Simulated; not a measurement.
Na$_{2}$MgPb: energy from the work of forces and stress

```xyz
8
Lattice="5.1100 0.0000 0.0000 -2.5550 4.4254 0.0000 0.0000 0.0000 10.1710" Properties=species:S:1:pos:R:3 pbc="T T T"
Na    0.0000    2.9503    5.9073
Na    2.5550    1.4751    0.8218
Na    0.0000    2.9503    9.3492
Na    2.5550    1.4751    4.2637
Mg    0.0000    0.0000    2.5427
Mg    0.0000    0.0000    7.6282
Pb    0.0000    2.9503    2.5427
Pb    2.5550    1.4751    7.6282
```

Level of theory: DFT PBEsol, scalar-relativistic, plane waves, PAW.

Cutoff 420 eV; k points 12×12×4 on the computed 8-atom cell (Γ-centred); Gaussian smearing, width 0.10 eV; no spin polarisation.

At the start the stress (GPa, compression positive, xx yy zz yz xz xy) is -0.25 -0.25 -0.29 0.00 0.00 0.00 and the forces (eV/Å) are Na1 (0.00, 0.00, -0.02); Na2 (0.00, 0.00, -0.02); Na3 (0.00, 0.00, 0.02); Na4 (0.00, 0.00, 0.02); Mg5 (0.00, 0.00, 0.00); Mg6 (0.00, 0.00, 0.00); Pb7 (0.00, 0.00, 0.00); Pb8 (0.00, 0.00, 0.00). Each variant moves atoms by u and then strains the cell by ε, so an atom ends at (r + u)(1 + ε); shears are tensor components, each standing twice in ε. The starting volume is 230.00 Å³.

Variant 1: strain (xx yy zz yz xz xy, %) 0.90 0.90 6.90 0.00 0.00 0.00, moves (Å) Na1 (0.000, 0.000, -0.085); Na2 (0.000, 0.000, -0.085); Na3 (0.000, 0.000, 0.085); Na4 (0.000, 0.000, 0.085). There the stress is -1.02 -1.02 -2.48 0.00 0.00 0.00 GPa and the forces (eV/Å) are Na1 (0.00, 0.00, 0.20); Na2 (0.00, 0.00, 0.20); Na3 (0.00, 0.00, -0.20); Na4 (0.00, 0.00, -0.20); Mg5 (0.00, 0.00, 0.00); Mg6 (0.00, 0.00, 0.00); Pb7 (0.00, 0.00, 0.00); Pb8 (0.00, 0.00, 0.00).

Variant 2: strain (xx yy zz yz xz xy, %) -0.90 -0.90 2.10 0.00 0.00 0.00, moves (Å) Na1 (0.000, 0.000, -0.085); Na2 (0.000, 0.000, -0.085); Na3 (0.000, 0.000, 0.085); Na4 (0.000, 0.000, 0.085). There the stress is 0.30 0.30 -1.13 0.00 0.00 0.00 GPa and the forces (eV/Å) are Na1 (0.00, 0.00, 0.17); Na2 (0.00, 0.00, 0.17); Na3 (0.00, 0.00, -0.17); Na4 (0.00, 0.00, -0.17); Mg5 (0.00, 0.00, 0.00); Mg6 (0.00, 0.00, 0.00); Pb7 (0.00, 0.00, 0.00); Pb8 (0.00, 0.00, 0.00).

Variant 3: strain (xx yy zz yz xz xy, %) 6.55 6.55 -2.45 0.00 0.00 0.00, moves (Å) Na1 (0.000, 0.000, 0.178); Na2 (0.000, 0.000, -0.091); Na3 (0.000, 0.000, -0.178); Na4 (0.000, 0.000, 0.091). There the stress is -3.38 -3.38 0.27 0.00 0.00 0.00 GPa and the forces (eV/Å) are Na1 (0.00, 0.00, -0.47); Na2 (0.00, 0.00, 0.14); Na3 (0.00, 0.00, 0.47); Na4 (0.00, 0.00, -0.14); Mg5 (0.00, 0.00, 0.00); Mg6 (0.00, 0.00, 0.00); Pb7 (0.00, 0.00, 0.00); Pb8 (0.00, 0.00, 0.00).

Estimate each change of free energy from forces and stresses by the trapezoid rule along the path (r + tu)(1 + tε), t from 0 to 1, and compare with the computed change.

The derivative of the energy along the path is −F·u(1 + tε) for the atoms and −V σ(1 + tε)⁻¹ : ε for the cell, with F, σ and V taken at t (σ positive in compression; 1 eV/Å³ = 160.2 GPa). Averaging t = 0 and t = 1 gives, in meV per atom:
```csv
variant,work on atoms,work on cell,sum,computed
1,4.1,19.7,23.7,24.9
2,3.2,2.7,6.0,6.0
3,12.0,44.4,56.4,60.3
```

The rule is exact for a quadratic energy surface and overshoots a term ct³ by c/2, so the difference between the last two columns measures the net anharmonic part along the path (terms of opposite sign can cancel, and the finite basis adds a little): 2 to 7 % here.

Spin–orbit coupling is left out, which can shift energies with elements as heavy as these.

Cost: 4 runs of about 3.3 core-minutes in all, on Arm Neoverse V2 (shared hosts).